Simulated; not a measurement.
# MnI2: the effect of functional

The system is MnI2.

```
CELL_PARAMETERS angstrom
4.21474 0.00000 0.00000
-2.10737 3.65007 0.00000
0.00000 0.00000 6.90975
ATOMIC_POSITIONS crystal
I 0.66667 0.33333 0.75000
I 0.33333 0.66667 0.25000
Mn 0.00000 0.00000 0.00000
```

The cell isn't the ideal one: volume scaled by 1.04.

Alike in all runs:

- Program: an electronic-structure code
- Task: single point
- Potentials or basis: all-electron LAPW, scalar-relativistic
- Basis error allowed: 0.002 eV/atom
- k mesh: 7 × 7 × 4
- Occupations: fermi-dirac, width 0.05 eV
- Spin: collinear spin, ferromagnetic start
- Starting moments: [0.0, 0.0, 4.0] μB

**Question.** One run gave: gap on the mesh 1.01 eV; pressure -4.8 GPa; largest force 0.80 eV/Å. Which functional did it use?
A. r2SCAN
B. PBEsol
C. LDA

**Answer.** C.

```tsv
functional	cutoff	gap on the mesh (eV)	pressure (GPa)	largest force (eV/Å)
LDA	184 eV (chosen from the basis error)	1.01	-4.8	0.80
PBEsol	183 eV (chosen from the basis error)	1.24	-3.4	0.68
r2SCAN	183 eV (chosen from the basis error)	2.26	-1.7	0.52
```

Caveats: spin-orbit coupling is left out, which moves the levels of the heavy elements; an odd mesh through Γ misses points on the zone boundary, where band edges often lie; the cell's inner coordinates are idealised or old, which leaves forces on the atoms; this functional lacks dispersion, which binds the layers, so the pressure and a relaxed spacing across them are unreliable (some runs).

Wall time of the runs with 3 atoms in the input: LDA single point, 13 s; PBEsol single point, 15 s; r2SCAN single point, 17 s. They ran on 4 threads of Intel Xeon Platinum 8259CL (Skylake/Cascade Lake). Launch command: `dft run input.yaml --threads 4 --pin off --max-ram 12288MiB --backend cpu --events-out ev --progress --plain --runs-dir out`. The times give a sense of scale, and aren't a controlled comparison. The hosts were shared, and the program was a development build.
